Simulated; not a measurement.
Input of a run:

The input input.yaml:

```yaml
crystal:
  lattice:
    - [3.11012508, 0.0, 0.0]
    - [0.0, 3.11012508, 0.0]
    - [0.0, 0.0, 3.11012508]
  atoms:
    - { symbol: Pd, position: [0.504632, 0.497612, 0.490166] }
    - { symbol: Mn, position: [0.015487, -0.023557, 0.009811], spin: 4.0 }
hamiltonian:
  xc: pbe
  pseudopotentials: { kind: paw }
magnetization:
  spin_polarized: true
kpoints:
  mp_grid: { grid: [9, 9, 9] }
scf:
  occupations: { method: fermi_dirac, width: 0.05 }
output:
  forces: true
  stress: true
  eigenvalues: true
```

Potentials or basis: built-in PAW.

Command:

```console
$ dft run input.yaml --threads 2 --pin off --max-ram 5120MiB --backend cpu --events-out ev --progress --plain --runs-dir out
```

Task: Estimate the absolute moment.

Result: 4.43 μB per cell.

Task: What does it give for the site moments?

Result: Pd +0.34; Mn +3.85 μB.

Task: What does it give for the net moment?

Result: 4.35 μB per cell.

Task: Predict the largest force.

Result: 0.512 eV/Å.

Stress tensor (GPa, compression positive):
```
 1.75 -0.19  0.18
-0.19  1.52 -0.35
 0.18 -0.35  1.56
```

Timing: the PBE single point behind this (2 atoms in its input) needed 54 s (wall time) on 2 threads of Intel Xeon at 2.7 GHz, with a peak memory of 0.75 GiB. The host was shared, and the program was a development build.
